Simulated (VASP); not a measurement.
YS:

```
CELL_PARAMETERS angstrom
0.00000 2.74365 2.74365
2.74365 0.00000 2.74365
2.74365 2.74365 0.00000
ATOMIC_POSITIONS crystal
Y 0.50000 0.50000 0.50000
S 0.00000 0.00000 0.00000
```

Base run:

| Item | Value |
| --- | --- |
| Program | VASP 6.6.1 |
| Functional | PBE |
| Potentials or basis | VASP PAW PBE potentials, release 64 (Y_sv, S) |
| Cutoff | 520 eV |
| k mesh | 8 × 8 × 8 |
| Occupations | fermi-dirac, width 0.01 eV |
| Spin | no spin polarisation |

Its results: band gap on the k mesh none (metal or under the smearing width); pressure 2.3 GPa.

**Question.** The run is repeated on the same cell with these changes: functional from PBE to LDA; potentials or basis from VASP PAW PBE potentials, release 64 (Y_sv, S) to VASP PAW LDA potentials, release 64 (Y_sv, S). What comes out?

**Answer.** Band gap on the k mesh none (metal or under the smearing width); pressure -3.7 GPa.

Wall-clock times with 2 atoms in the input: LDA single point, 13 s; PBE single point, 15 s. They ran on one MPI rank of AMD EPYC 9R45 (Zen 5). Launch command: `mpirun -np 1 vasp_std > vasp.out`. This isn't a like-for-like benchmark. The hosts were shared with other jobs.
